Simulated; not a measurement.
Bulk crystal (GaAs) after relaxation:

```cif
data_structure
_symmetry_space_group_name_H-M 'P6_3mc'
_symmetry_Int_Tables_number 186
_cell_length_a 4.0492
_cell_length_b 4.0492
_cell_length_c 6.6730
_cell_angle_alpha 90.000
_cell_angle_beta 90.000
_cell_angle_gamma 120.000
_cell_volume 94.75
loop_
_atom_site_label
_atom_site_type_symbol
_atom_site_symmetry_multiplicity
_atom_site_Wyckoff_symbol
_atom_site_fract_x
_atom_site_fract_y
_atom_site_fract_z
_atom_site_occupancy
Ga1 Ga 2 b 0.33333 0.66667 0.99991 1
As1 As 2 b 0.33333 0.66667 0.37409 1
```

Miller indices refer to the conventional cell of P6_3mc (No. 186), a = 4.049 Å, b = 4.049 Å, c = 6.673 Å, α = 90.00°, β = 90.00°, γ = 120.00°. The bulk's gap is 0.18 eV.

The (001) slab of 8 planes, 10.8 Å thick with 15 Å of vacuum as cut; outer planes Ga (top) and As (bottom).

Level of theory: DFT PBE, scalar-relativistic, plane waves, PAW. Settings: cutoff 420 eV, Γ-centred mesh 9×9×1 on the computed 8-atom cell, Gaussian smearing of 0.05 eV; no spin polarisation. A dipole correction removes the field between periodic images along c.

Results for the relaxed slab:

```json
{
  "Surface energy (mean of both faces)": "1.12 J/m²",
  "Gap of the slab on the mesh": "none (metal or semimetal)",
  "Work function": "3.53 eV (top), 5.90 eV (bottom)",
  "Dipole of the slab along +c, per cell": "0.19 e·Å"
}
```

Relaxation lowers the energy by 0.034 J/m² a face; the largest move is 0.110 Å.

```tsv
plane (bottom to top)	atoms	spacing to next, bulk (Å)	relaxed (Å)	change (%)
1	As	0.840	0.858	+2.2
2	Ga	2.497	2.593	+3.8
3	As	0.840	0.795	-5.4
4	Ga	2.497	2.564	+2.7
5	As	0.840	0.787	-6.2
6	Ga	2.497	2.613	+4.6
7	As	0.840	0.736	-12.3
8	Ga
```

Gaps are read on the k points sampled, so a band crossing between them can be missed.

The reference crystal is the wurtzite form of GaAs, which isn't its usual structure.

Wall time of the runs, where recorded: PBE single point (8 atoms), 50 s; PBE cell relaxation (4 atoms), 1.7 min; PBE relaxation (8 atoms), 3.2 min. They ran on one thread of Arm Neoverse V1. Launch command: `dft run input.yaml --threads 1 --pin off --max-ram 2560MiB --backend cpu --events-out ev --progress --plain --runs-dir out`. The times give a sense of scale, and aren't a controlled comparison. The hosts were shared, and the program was a development build.
